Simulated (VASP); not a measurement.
PdPt:

```
CELL_PARAMETERS angstrom
1.38340 0.79871 4.56037
-1.38340 0.79871 4.56037
0.00000 -1.59741 4.56037
ATOMIC_POSITIONS crystal
Pt 0.50000 0.50000 0.50000
Pd 0.00000 0.00000 0.00000
```

The cell comes from a database or a generator and needn't be the stable form of this composition.

```yaml
Program: VASP 6.6.1
Task: single point
Functional: PBE
Potentials_or_basis: VASP PAW PBE potentials, release 64 (Pt, Pd)
Cutoff: 520 eV
k_mesh: 11 × 11 × 11
Occupations: fermi-dirac, width 0.05 eV
Spin: no spin polarisation
```

On this cell: pressure 3.9 GPa; largest force under 0.003 eV/Å; band gap on the k mesh none (metal or under the smearing width).

The same run follows on a disturbed copy (atoms moved at random, drawn with an rms of 0.05 Å):

```
CELL_PARAMETERS angstrom
1.38340 0.79871 4.56037
-1.38340 0.79871 4.56037
0.00000 -1.59741 4.56037
ATOMIC_POSITIONS crystal
Pt 0.50149 0.49910 0.50495
Pd 0.98729 0.01005 0.00339
```

Task: What changes?

Result: The energy (extrapolated to zero smearing) moves by +2.1 meV/atom; pressure 4.0 GPa; largest force 0.266 eV/Å; band gap on the k mesh none (metal or under the smearing width).

Forces on the atoms (eV/Å):
```
Pt  -0.090  0.000 -0.251
Pd   0.090  0.000  0.251
```

Stress tensor (GPa, compression positive):
```
 4.50 -0.04  0.06
-0.04  4.50 -0.03
 0.06 -0.03  3.07
```

Time and hardware: of two timed runs behind this (PBE single point; inputs of 2 atoms), the shorter needed 50 s of wall time and the longer 3.5 min, on one MPI rank of Intel Xeon 6975P-C (Granite Rapids). Launch command: `mpirun -np 1 vasp_std > vasp.out`. The hosts were shared, so the times are rough.
